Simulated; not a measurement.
# NbRu: what changed settings do

The reference input for the program (plane-wave DFT with PAW):

```yaml
crystal:
  lattice:
    - [2.328933252, -1.637125, 0.0]
    - [2.328933252, 1.637125, 0.0]
    - [-0.0144865691, 0.0, 4.2370870204]
  atoms:
    - { symbol: Nb, position: [0.0, 0.0, 0.0] }
    - { symbol: Ru, position: [0.5, 0.5, 0.5] }
basis:
  ecutwfc: 420
kpoints:
  mp_grid: { grid: [6, 6, 4] }
hamiltonian:
  xc: pbe
scf:
  occupations: { method: gaussian, width: 0.1 }
output:
  forces: true
  stress: true
  eigenvalues: true
```

Command:

```bash
dft run input.yaml --threads 1 --pin off --max-ram 1331MiB --backend cpu --events-out ev --progress --plain --runs-dir out
```

The run converges in 6 SCF iterations on 47 irreducible k-points: pressure -2.11 GPa, no gap.

Settings here are deliberately varied, not converged. Each trial's input is given as a difference from the reference's; energies are extrapolated to zero smearing where there is one, and pressure is positive in compression.

Trial 1 (volume scaled):

```diff
 crystal:
   lattice:
-    - [2.328933252, -1.637125, 0.0]
-    - [2.328933252, 1.637125, 0.0]
-    - [-0.0144865691, 0.0, 4.2370870204]
+    - [2.3595806251, -1.658668589, 0.0]
+    - [2.3595806251, 1.658668589, 0.0]
+    - [-0.0146772037, 0.0, 4.2928445595]
 basis:
-  ecutwfc: 420
+  ecutwfc: 510
```

The run converges in 6 SCF iterations on 47 irreducible k-points: energy 23.9 meV per atom above the reference, pressure -9.97 GPa, no gap.

Trial 2:

```diff
 scf:
-  occupations: { method: gaussian, width: 0.1 }
+  occupations: { method: fermi_dirac, width: 0.7 }
```

The run converges in 7 SCF iterations on 47 irreducible k-points: energy 25.0 meV per atom below the reference (the smearing is far too wide for the extrapolation to zero width), pressure 7.63 GPa, no gap.

Trial 3:

```diff
 kpoints:
-  mp_grid: { grid: [6, 6, 4] }
+  mp_grid: { grid: [7, 4, 3] }
```

The run converges in 6 SCF iterations on 43 irreducible k-points: energy 2.07 meV per atom below the reference, pressure -2.63 GPa, no gap. It warns that the mesh lowers the symmetry.

Trial 4:

```diff
 crystal:
+  symmetry: { detect: false }
 basis:
-  ecutwfc: 420
+  ecutwfc: "9 Ha"
 scf:
-  occupations: { method: gaussian, width: 0.1 }
+  occupations: { method: fermi_dirac }
+  max_iter: 80
+  convergence: { dr2_threshold: "1e-4 eV" }
+accuracy: best
```

The program refuses the input:

```text
Error: YAML parse error: error: line 24 column 1: unknown variant `best`, expected one of low, medium, high
```

Next try, with these keys changed back:

```diff
-accuracy: best
```

The run converges in 6 SCF iterations on 76 irreducible k-points: energy 1.07 eV per atom above the reference, pressure -0.20 GPa (unreliable at so low a cutoff), no gap. It warns that the cutoff lies under the recommended one, 420 eV for these potentials; that the SCF threshold is loose for the forces; that the SCF threshold is loose for the stress.

Trial 5:

```diff
 kpoints:
-  mp_grid: { grid: [6, 6, 4] }
+  mp_grid: { kspacing: 0.53 }
```

The run converges in 6 SCF iterations on 24 irreducible k-points: energy 16.6 meV per atom below the reference, pressure -2.75 GPa, no gap.

Trial 6:

```diff
 kpoints:
-  mp_grid: { grid: [6, 6, 4] }
+  mp_grid: { grid: [2, 2, 1], shift: [0.05, 0.25, 0.17] }
+  band_path: { path: [[0, 0, 0], [0.5, 0, 0], [0.5, 0.5, 0.5]], npoints: 4 }
 scf:
+  convergence: { dr2_threshold: "1e-10 eV" }
 output:
+  efg: {}
```

The run converges in 10 SCF iterations on 4 irreducible k-points: energy 148 meV per atom below the reference, pressure -4.64 GPa, no gap. It warns that field gradients leave spin–orbit coupling out; that the mesh lowers the symmetry.

Trial 7:

```diff
 hamiltonian:
-  xc: pbe
+  xc: pbesol
 scf:
+  max_iter: 80
+  convergence: { dr2_threshold: "1e-11 eV" }
```

The run converges in 9 SCF iterations on 47 irreducible k-points: pressure -9.69 GPa, no gap.

Trial 8:

```diff
 kpoints:
-  mp_grid: { grid: [6, 6, 4] }
+  mp_grid: { grid: [4, 4, 2], shift: [0.25, 0.25, 0.25] }
```

The run converges in 6 SCF iterations on 20 irreducible k-points: energy 21.4 meV per atom below the reference, pressure -2.79 GPa, no gap.

Trial 9 (volume scaled):

```diff
 crystal:
   lattice:
-    - [2.328933252, -1.637125, 0.0]
-    - [2.328933252, 1.637125, 0.0]
-    - [-0.0144865691, 0.0, 4.2370870204]
+    - [2.3820541741, -1.6744663835, 0.0]
+    - [2.3820541741, 1.6744663835, 0.0]
+    - [-0.014816995, 0.0, 4.3337312542]
 kpoints:
-  mp_grid: { grid: [6, 6, 4] }
+  mp_grid: { grid: [4, 4, 4] }
 hamiltonian:
-  xc: pbe
+  xc: lda
 scf:
-  occupations: { method: gaussian, width: 0.1 }
+  occupations: { method: tetrahedron_uncorrected }
```

The run converges in 7 SCF iterations on 24 irreducible k-points: pressure -23.96 GPa, no gap. It warns that the printed bands weren't solved further after the SCF.

Trial 10:

```diff
 basis:
-  ecutwfc: 420
+  ecutwfc: 500
 hamiltonian:
-  xc: pbe
+  xc: r2scan
```

The run converges in 8 SCF iterations on 47 irreducible k-points: pressure -5.47 GPa, no gap.

Trial 11:

```diff
 basis:
+  ecutrho_ratio: 3
```

The run converges in 6 SCF iterations on 47 irreducible k-points: energy 0.01 meV per atom below the reference, pressure -2.11 GPa, no gap. It warns that the density cutoff lies under the recommended one.

Trial 12:

```diff
 basis:
+  ecutrho_ratio: 3
 scf:
-  occupations: { method: gaussian, width: 0.1 }
+  occupations: { method: fermi_dirac, width: 0.056 }
+  max_iter: 20
```

The run converges in 6 SCF iterations on 47 irreducible k-points: energy 0.69 meV per atom below the reference, pressure -2.06 GPa, no gap. It warns that the density cutoff lies under the recommended one.

Wall-clock times with 2 atoms in the input, where recorded: LDA single point, 2.1 s; PBE single point (10 runs), 1.9 to 4.1 s each; PBEsol single point, 4.1 s; r2SCAN single point, 7.2 s. They ran on one thread (processor not recorded). This isn't a like-for-like benchmark. The program was a development build.
